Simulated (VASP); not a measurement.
Input of a VASP 6.6.1 run:

The input INCAR:

```
SYSTEM = MgZnO2
PREC = Accurate
ENCUT = 500
EDIFF = 1E-7
ISMEAR = 0
SIGMA = 0.02
LREAL = .False.
LASPH = .True.
NELM = 80
ALGO = Fast
ISIF = 2
LWAVE = .False.
LCHARG = .False.
GGA = PE
```

File KPOINTS:

```
regular mesh
0
Gamma
  5 5 5
  0 0 0
```

Contents of POSCAR:

```
MgZnO2
1.0
    1.5218139929      0.8786197184      4.9464700837
   -1.5218139929      0.8786197184      4.9464700837
    0.0000000000     -1.7572394369      4.9464700837
Zn Mg O
1 1 2
Direct
    0.5000000000      0.5000000000      0.5000000000
    0.0000000000      0.0000000000      0.0000000000
    0.7470870000      0.7470870000      0.7470870000
    0.2529130000      0.2529130000      0.2529130000
```

Potentials or basis: VASP PAW PBE potentials, release 64 (Zn_GW, Mg_GW, O_GW).

Launch:

```sh
$ cat potpaw_PBE.64/Zn_GW/POTCAR potpaw_PBE.64/Mg_GW/POTCAR potpaw_PBE.64/O_GW/POTCAR > POTCAR
$ mpirun -np 1 vasp_std > vasp.out
```

Q: Estimate the largest force.

A: 0.040 eV/Å.

Q: Predict the pressure.

A: -1.6 GPa.

Q: What does it give for the band gap on the k mesh?

A: 2.41 eV, indirect (least direct gap 2.71 eV).

Forces in eV/Å, atoms in the order of the input:
```
Zn   0.000  0.000  0.000
Mg   0.000  0.000  0.000
O    0.000  0.000  0.040
O    0.000  0.000 -0.040
```

Caveat: the k mesh is coarse (spacing up to 0.48 Å⁻¹), so the values aren't converged; the cutoff is under 1.25 times the usual one of these potentials, so pressure, stress and relaxed cells hold a basis-set (Pulay) error; an odd mesh through Γ misses points on the zone boundary, where band edges often lie. Expect the measured gap to be larger: semilocal functionals such as PBE lack the derivative discontinuity.

Cost: the PBE single point behind this (4 atoms in its input) took 42 s (wall time) on one MPI rank of AMD EPYC 9R45 (Zen 5). The host was shared with other jobs.
